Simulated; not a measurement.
Crystal: TiBr2.

```xyz
3
Lattice="3.6290 0.0000 0.0000 -1.8145 3.1428 0.0000 0.0000 0.0000 6.4920" Properties=species:S:1:pos:R:3 pbc="T T T"
Br    1.8145    1.0476    4.8690
Br    0.0000    2.0952    1.6230
Ti    0.0000    0.0000    0.0000
```

| Quantity | Value |
| --- | --- |
| Program | unnamed code |
| Task | relaxation of cell and atoms |
| Functional | r2SCAN |
| Potentials or basis | built-in PAW |
| Cutoff | 500 eV (not typed: the program's choice for these potentials) |
| k mesh | 8 × 8 × 4 |
| Occupations | fermi-dirac, width 0.05 eV |
| Spin | no spin polarisation |
| Hubbard terms | Ti d U = 1 eV |

At the start: volume 24.68 Å³/atom.

Q: Where does the relaxation end?

A: It ends after 8 steps and the volume is 24.82 Å³/atom (+0.6 %); space group P-3m1 (No. 164, to 0.05 Å).

Step by step:
```
step  energy change (eV)  largest force (eV/Å)  volume (Å³)
   1              0.0000                0.2176        74.04
   2             -0.0035                0.2393        74.96
   3             -0.0115                0.0178        74.68
   4             -0.0130                0.0101        74.55
   5             -0.0150                0.0249        74.55
   6             -0.0154                0.0326        73.96
   7             -0.0168                0.0037        74.45
   8             -0.0171                0.0037        74.45
```

Final structure:
```
Br Ti
1.0
     3.54554    0.00000    0.00000
    -1.77277    3.07053    0.00000
     0.00000    0.00000    6.83899
Br Ti
2 1
Direct
  0.66667 0.33333 0.75798
  0.33333 0.66667 0.24202
  0.00000 0.00000 0.00000
```

Caveat: the plane-wave basis is chosen anew once the cell has moved, so the energies of steps on either side of that aren't comparable; U without spin polarisation on a metal has little footing; the PAW data sets come from PBE, with cores solved anew for the run's functional, which leaves a small shift of forces and pressure.

Time and hardware: the r2SCAN+U cell relaxation behind this (3 atoms in its input) took 52 s on 2 threads of Arm Neoverse V1, with a peak memory of 0.58 GiB. Command: `dft run input.yaml --threads 2 --pin off --max-ram 5632MiB --backend cpu --events-out ev --progress --plain --runs-dir out`. The host was shared with other jobs. The program was a development build.
